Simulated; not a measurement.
# Hg4Pt (Im-3m): electronic heat capacity and spin susceptibility from the density of states

Level of theory: DFT PBE, scalar-relativistic, plane waves, PAW.

Plane waves to 420 eV, a k mesh through Γ of 8×8×8 on the computed 5-atom cell and Gaussian smearing (0.10 eV); no spin polarisation.

Relaxed cell: Im-3m, a = 6.367 Å, b = 6.367 Å, c = 6.367 Å, α = 90.00°, β = 90.00°, γ = 90.00°, 5 atoms in the primitive cell. Whether it is the stable form of this composition wasn't checked.

The density of states at the Fermi level is 0.896 states/eV in the cell of 5 atoms (1 formula unit; both spins, tetrahedra on a 12×12×12 mesh).

What Sommerfeld coefficient and Pauli susceptibility does this give?

Per formula unit N(E_F) = 0.896 states/eV. γ = (π²/3) k_B² N(E_F) N_A = 2.357 mJ/(mol K²) per state/eV, so γ = 2.1 mJ/(mol K²), a mole of formula units. χ_P = μ_B² N(E_F) N_A = 3.23×10⁻⁵ emu/mol per state/eV gives 2.9×10⁻⁵ emu/mol. This is the bare band result: a measured γ of the same phase is as a rule larger by a factor 1 + λ from phonons and spin fluctuations, the spin part of χ is larger by the Stoner factor, and a measured χ also holds orbital and core terms. N(E_F) at one energy is sensitive to the mesh where the density of states has sharp peaks.

Spin-orbit coupling is left out, which matters for the bands of heavy elements.

Cost: 1 run of about 1.4 core-minutes, on Arm Neoverse V1 (shared hosts).